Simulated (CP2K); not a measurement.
Al2Au:

```
CELL_PARAMETERS angstrom
4.24264 0.00000 0.00000
2.12132 3.67423 0.00000
2.12132 1.22474 3.46410
ATOMIC_POSITIONS crystal
Au 0.00000 0.00000 0.00000
Al 0.75000 0.75000 0.75000
Al 0.25000 0.25000 0.25000
```

- Program: CP2K 2026.2
- Task: relaxation of cell and atoms
- Functional: HLE16
- Potentials or basis: POTENTIAL_UZH Au GTH-PBE-q11, Al GTH-PBE-q3; TZVP-MOLOPT-PBE-GTH basis
- Density cutoff: 9524 eV
- k mesh: 6 × 6 × 6
- Occupations: fermi-dirac, width 0.05 eV
- Spin: no spin polarisation

At the start: pressure -13.2 GPa; volume 18.00 Å³/atom.

Question: How do energy, volume and symmetry change on relaxing?

Answer: Over 7 steps the energy falls by 83.6 meV/atom and the volume is 16.08 Å³/atom (-10.7 %); space group R-3m (No. 166, to 0.05 Å).

The path:
| step | energy change (eV) | largest force (eV/Å) | volume (Å³) |
| --- | --- | --- | --- |
| 1 | 0.0000 | 0.0000 | 54.00 |
| 2 | -0.0417 | 0.0152 | 53.48 |
| 3 | -0.2199 | 0.3527 | 46.83 |
| 4 | -0.2515 | 0.2286 | 48.54 |
| 5 | -0.2508 | 0.2467 | 48.26 |
| 6 | -0.2507 | 0.2477 | 48.25 |
| 7 | -0.2507 | 0.2477 | 48.25 |

Final structure:
```
Au Al
1.0
     4.12031    0.00000    0.00000
     2.12122    3.53298    0.00000
     2.12122    1.22463    3.31428
Au Al
1 2
Direct
  0.00000 0.00000 0.00000
  0.75000 0.75000 0.75000
  0.25000 0.25000 0.25000
```

Caveat: the potentials were made for a functional far from this one; with these potentials and basis sets, volumes of gold and of layered tellurides can stand 1.5 % and more from those of plane-wave programs; the potentials were made for another functional, which shifts forces and pressure; the basis of atomic orbitals isn't converged, which shifts pressures, moduli and gaps; the run breaks the cell's symmetry a little.

Time and hardware: the HLE16 cell relaxation behind this (3 atoms in its input) took 11 min on one thread of Arm Neoverse V1. Launch command: `OMP_NUM_THREADS=1 cp2k.psmp -i al2au_vcrelax.inp -o al2au_vcrelax.out`. The host was shared with other jobs, which can slow a run.
